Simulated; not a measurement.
**YbGd3Fe4Si4: a single-point run**

Wanted: a converged single-point run for YbGd3Fe4Si4, and a check of what comes out.

Computed with an electronic-structure code (DFT PBEsol, scalar-relativistic, plane waves, PAW; settings changed, unless a step's input says otherwise).

3 further runs of the same task are left out: 2 that didn't finish, 1 set aside as unsound or not needed. Runs told in other sessions of the task aren't counted.

### Step 1. The system as given

Symmetry: P4mm, No. 99, tetragonal system. Conventional cell: a = 5.641 Å, b = 5.641 Å, c = 6.511 Å, α = 90.00°, β = 90.00°, γ = 90.00°. Around Fe (site symmetry m) lie 4 Si at 2.29 to 2.31 Å. Si (site symmetry 2mm) is surrounded by 4 Fe at 2.29 Å and 4 Gd at 2.96 to 3.30 Å and 2 Yb at 2.98 Å. Around Si (site symmetry 4mm) lie 4 Fe at 2.30 Å and 4 Gd at 2.97 Å and 2 Yb at 3.24 to 3.27 Å. Around Si (site symmetry 4mm) lie 4 Fe at 2.31 Å and 5 Gd at 2.97 to 3.18 Å. Gd (site symmetry 2mm) has 4 Fe at 2.88 Å and 6 Si at 2.97 to 3.30 Å in its first shell of neighbours. Around Yb (site symmetry 4mm) lie 4 Fe at 2.88 Å and 6 Si at 2.98 to 3.27 Å. Around Gd (site symmetry 4mm) lie 4 Fe at 2.86 Å and 5 Si at 2.96 to 3.18 Å.

Coordinates:

```cif
data_structure
_symmetry_space_group_name_H-M 'P 1'
_symmetry_Int_Tables_number 1
_cell_length_a 5.6414
_cell_length_b 5.6416
_cell_length_c 6.5113
_cell_angle_alpha 89.995
_cell_angle_beta 90.006
_cell_angle_gamma 89.995
_cell_volume 207.23
loop_
_atom_site_label
_atom_site_type_symbol
_atom_site_fract_x
_atom_site_fract_y
_atom_site_fract_z
_atom_site_occupancy
Fe1 Fe 0.00252 0.00183 0.00003 1
Fe2 Fe 0.50016 0.49947 0.00008 1
Fe3 Fe 0.50018 0.00182 0.00009 1
Fe4 Fe 0.00254 0.49947 0.00003 1
Si1 Si 0.25133 0.75063 0.17423 1
Si2 Si 0.75139 0.25065 0.17422 1
Si3 Si 0.25136 0.25065 0.82300 1
Si4 Si 0.75130 0.75065 0.82511 1
Gd1 Gd 0.25130 0.75067 0.68165 1
Gd2 Gd 0.75134 0.25067 0.68166 1
Yb1 Yb 0.25138 0.25063 0.32134 1
Gd3 Gd 0.75134 0.75063 0.31274 1
```

### Step 2. Running it

Input file input.yaml:

```yaml
crystal:
  lattice:
    - [3.9892591926, 3.9889345489, 0.0003041494]
    - [3.9893473193, -3.9890226757, -0.0002343118]
    - [-5.68383e-05, -0.000438234, -6.5112895109]
  atoms:
    - { symbol: fe, position: [0.0025197553, 0.0018275411, 2.70508e-05] }
    - { symbol: Fe, position: [0.5001569366, 0.4994711198, 8.22464e-05] }
    - { symbol: Fe, position: [0.5001762498, 0.0018159956, 9.21172e-05] }
    - { symbol: Fe, position: [0.0025418572, 0.499468935, 2.70467e-05] }
    - { symbol: Si, position: [0.2513300117, 0.7506336364, 0.1742321954] }
    - { symbol: Si, position: [0.7513875366, 0.250648226, 0.1742223982] }
    - { symbol: Si, position: [0.2513595536, 0.2506529999, 0.823002758] }
    - { symbol: Si, position: [0.7512989818, 0.7506489961, 0.8251121861] }
    - { symbol: Gd, position: [0.2512991988, 0.7506678703, 0.6816512914], spin: 7.0 }
    - { symbol: Gd, position: [0.7513396172, 0.2506668601, 0.6816619102], spin: 7.0 }
    - { symbol: Yb, position: [0.2513821946, 0.2506260519, 0.3213429887], spin: 1.0 }
    - { symbol: Gd, position: [0.7513430251, 0.7506304701, 0.3127408269], spin: 7.0 }
basis:
  ecutwfc: 420
kpoints:
  mp_grid: { grid: [4, 4, 4] }
hamiltonian:
  xc: pbesol
scf:
  occupations: { method: gaussian, width: 0.05 }
  lower_state_search: "off"
  max_iter: 75
output:
  forces: true
  eigenvalues: true
  stress: true
magnetization:
  spin_polarized: true
```

Command:

```sh
$ dft run input.yaml --threads 8 --pin off --max-ram 14336MiB --backend cpu --events-out ev --progress --plain --runs-dir out
```

Output:

```text
Error: YAML parse error: error: line 7 column 17: `fe` is not an element symbol (H … Og, case-exact)
 --> <input>:7:17
  |
5 |     - [-5.68383e-05, -0.000438234, -6.5112895109]
6 |   atoms:
7 |     - { symbol: fe, position: [0.0025197553, 0.0018275411, 2.70508e-05] }
  |                 ^ `fe` is not an element symbol (H … Og, case-exact)
8 |     - { symbol: Fe, position: [0.5001569366, 0.4994711198, 8.22464e-05] }
9 |     - { symbol: Fe, position: [0.5001762498, 0.0018159956, 9.21172e-05] }
  |
```

Wall time 0.02 s (8 threads of Arm Neoverse V2, shared host); peak memory 0.02 GiB.

### Step 3. What went wrong

The program refused the input before any cycle. The line that matters: «line 7 column 17: `fe` is not an element symbol (H … Og, case-exact)»

One of the atoms is labelled with something that isn't a chemical symbol in the accepted spelling.

Fix: write the element's symbol correctly.

### Step 4. What came out

```
quantity                   value
  ending                 refused
   cause  no such element symbol
```

In words: No usable result came of this run.
